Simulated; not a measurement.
**CaSi$_{2}$: do energies and stresses tell the same story?**

These are results of an electronic-structure code, DFT PBE, scalar-relativistic, plane waves, PAW, not measurements.

Cutoff 420 eV; k points 12×12×10 on the computed 3-atom cell (Γ-centred); Gaussian smearing, width 0.10 eV; no spin polarisation.

Relaxed cell: P-3m1, a = 3.894 Å, b = 3.894 Å, c = 4.929 Å, α = 90.00°, β = 90.00°, γ = 120.00°, 3 atoms in the primitive cell. Whether it is the stable form of this composition wasn't checked.

Energies at zero smearing and pressures from the stress tensor, at volumes with shape and atoms relaxed:
```tsv
V (Å³/atom)	E − E(first) (meV/atom)	P (GPa)
18.986	0.00	8.64
19.633	-29.58	6.07
20.280	-49.34	3.77
20.927	-60.45	1.76
21.575	-63.99	0.00
22.222	-60.91	-1.52
22.869	-52.03	-2.88
23.732	-32.14	-4.45
```

**Question.** Check P = −dE/dV between neighbouring volumes, and get the bulk modulus from the pressures alone.

**Answer.** With 1 eV/Å³ = 160.2 GPa:
```
middle V (Å³/atom)  −ΔE/ΔV (GPa) mean P (GPa)
            19.309         7.321         7.352
            19.957         4.892         4.919
            20.604         2.752         2.764
            21.251         0.875         0.878
            21.898        -0.763        -0.762
            22.545        -2.198        -2.202
            23.301        -3.692        -3.667
```

The two differ by 0.03 GPa at most. The mean of two end pressures misses the average over a step by about ΔV² P″/12, up to 0.03 GPa here; with that taken off 0.02 GPa remains. Around V = 21.575 Å³/atom, the two neighbours give B = −V ΔP/ΔV = 21.575 × 3.28 / 1.294 = 54.7 GPa, against B0 = 54.7 GPa from the Birch–Murnaghan fit of the energies.

Wall times with 3 atoms in the input, where recorded: PBE fixed-volume relaxation (7 runs), 20 to 27 s each on one thread of Intel Xeon Platinum 8559C (Emerald Rapids); PBE cell relaxation, 39 s on one thread of Arm Neoverse V1; PBE single point, 58 s on one thread of Arm Neoverse V1. The times give a sense of scale, and aren't a controlled comparison. The hosts were shared with other jobs. The program was a development build.
